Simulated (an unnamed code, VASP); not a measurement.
**YN in VASP and in the unnamed code**

```xyz
4
Lattice="4.0399 0.0000 0.0000 -2.0199 3.4986 0.0000 0.0000 0.0000 4.9298" Properties=species:S:1:pos:R:3 pbc="T T T"
Y     0.0000    2.3324    3.6974
Y     2.0199    1.1662    1.2325
N     0.0000    2.3324    1.2325
N     2.0199    1.1662    3.6974
```

The cell comes from a database or a generator and needn't be the stable form of this composition.

Alike in both runs: task single point; functional PBE; dispersion D4; k mesh 8 × 8 × 6; no spin polarisation.

|  | VASP | unnamed code |
| --- | --- | --- |
| version | VASP 6.6.1 | unnamed code |
| potentials or method | VASP PAW PBE potentials, release 64 (Y_sv, N) | plane waves, PAW |
| plane-wave cutoff (eV) | 520 | 420 |
| occupations | gaussian, width 0.01 eV | fixed |
| valence electrons in the cell | 32 | 32 |

The unnamed code gave:

* gap on the k mesh at the Fermi level (eV): 0.86
* dispersion energy (meV/atom): -252.4

Question: Estimate VASP's values.

Answer: gap on the k mesh at the Fermi level (eV): 0.85; dispersion energy (meV/atom): -252.3.

The unnamed code warned: «structure_snapped_to_symmetry».

A k mesh can miss the band edges. Expect the measured gap to be larger: semilocal functionals such as PBE lack the derivative discontinuity.
